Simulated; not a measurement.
GaBO₃, relaxation

The command:

```bash
dft run input.yaml --threads 2 --pin off --max-ram 2560MiB --backend cpu --events-out ev --progress --plain --runs-dir out
```

input.yaml:

```yaml
crystal:
  lattice:
    - [2.290524, 3.967299, 0.0]
    - [-2.290524, 3.967299, 0.0]
    - [0.0, -2.644866, 4.741148]
  atoms:
    - { symbol: Ga, position: [0.0, 0.0, 0.0] }
    - { symbol: Ga, position: [0.5, 0.5, 0.5] }
    - { symbol: B, position: [0.25, 0.25, 0.75] }
    - { symbol: B, position: [0.75, 0.75, 0.25] }
    - { symbol: O, position: [0.55201, 0.25, 0.75] }
    - { symbol: O, position: [0.94799, 0.55201, 0.75] }
    - { symbol: O, position: [0.25, 0.94799, 0.75] }
    - { symbol: O, position: [0.44799, 0.75, 0.25] }
    - { symbol: O, position: [0.05201, 0.44799, 0.25] }
    - { symbol: O, position: [0.75, 0.05201, 0.25] }
  symmetry: { tolerance: 0.0003 }
kpoints:
  mp_grid: { grid: [5, 5, 5], shift: [0, 0, 0] }
magnetization:
  spin_polarized: false
scf:
  occupations: { method: fermi_dirac, width: 0.0104 }
  lower_state_search: "off"
hamiltonian:
  pseudopotentials: { kind: paw }
  xc: r2scan
basis:
  ecutwfc: 500
  fft_grid_basis: typed
relax:
  max_steps: 80
  cell: { p_target: 0.0 }
  f_tol: 0.03
output:
  forces: true
  stress: true
  eigenvalues: true
  bader: true
  populations: true
  elf: true
  write_potential: true
  volumetric_format: npy
  dos:
    e_range: [-12, 8]
    de: 0.05
    projected: { site_lists: { B: [B], Ga: [Ga], O: [O] } }
checkpoint:
  read: saved_state
```

Origin of the cell: a database entry, scaled a little.

The saved state is a converged single point of the same cell.

Steps («new basis» is an SCF on plane waves selected anew at the same cell):

```json
{"step": "1", "ΔF (meV/atom)": "0.0", "max force component (eV/Å)": "0.301", "P (GPa)": "-2.04", "volume (Å³)": "86.17", "SCF iterations": "6", "step was": "accepted"}
{"step": "2", "ΔF (meV/atom)": "-0.7", "max force component (eV/Å)": "0.115", "P (GPa)": "-0.75", "volume (Å³)": "85.85", "SCF iterations": "5", "step was": "accepted"}
{"step": "3", "ΔF (meV/atom)": "-0.8", "max force component (eV/Å)": "0.002", "P (GPa)": "0.02", "volume (Å³)": "85.68", "SCF iterations": "4", "step was": "accepted"}
{"step": "4", "ΔF (meV/atom)": "-0.8", "max force component (eV/Å)": "0.001", "P (GPa)": "0.01", "volume (Å³)": "85.68", "SCF iterations": "4", "step was": "accepted"}
{"step": "5", "ΔF (meV/atom)": "-0.7", "max force component (eV/Å)": "0.001", "P (GPa)": "0.01", "volume (Å³)": "85.68", "SCF iterations": "4", "step was": "new basis"}
```

Before:

Space group R-3c (No. 167); the run's cell has a = 4.581 Å, b = 4.581 Å, c = 5.429 Å, α = 114.96°, β = 114.96°, γ = 60.00°. Shortest distances: B–O 1.38 Å, Ga–O 1.99 Å, O–O 2.40 Å, B–Ga 2.90 Å, B–B 3.55 Å, Ga–Ga 3.55 Å.

The relaxed structure.

Space group R-3c (No. 167); the run's cell has a = 4.572 Å, b = 4.572 Å, c = 5.419 Å, α = 114.96°, β = 114.96°, γ = 60.00°. Shortest distances: B–O 1.38 Å, Ga–O 1.99 Å, O–O 2.38 Å, B–Ga 2.89 Å, B–B 3.55 Å, Ga–Ga 3.55 Å.

```xyz
10
Lattice="2.2862 3.9598 0.0000 -2.2862 3.9598 0.0000 0.0000 -2.6399 4.7321" Properties=species:S:1:pos:R:3 pbc="T T T"
Ga    0.0000    0.0000    0.0000
Ga    0.0000    2.6399    2.3661
B     0.0000    0.0000    3.5491
B     0.0000    5.2797    1.1830
O     0.6881    1.1919    3.5491
O     0.9099    3.9598    3.5491
O    -1.5980    2.7679    3.5491
O    -0.6881    4.0878    1.1830
O    -0.9099    1.3199    1.1830
O     1.5980    2.5118    1.1830
```

| Item | Value |
| --- | --- |
| Free energy lowered by | 0.7 meV/atom |
| Volume change | -0.57 % |
| Final pressure | 0.01 GPa |
| Relaxation steps listed | 5 |
| Formation energy (elements under the same functional, gases as molecules, uncorrected) | -2.343 eV/atom |

Caveats: the relaxation held the start's symmetry, so the end may be a saddle point.

It ran for 78 s of wall time on 2 CPU thread(s) of a shared host, from a saved density.
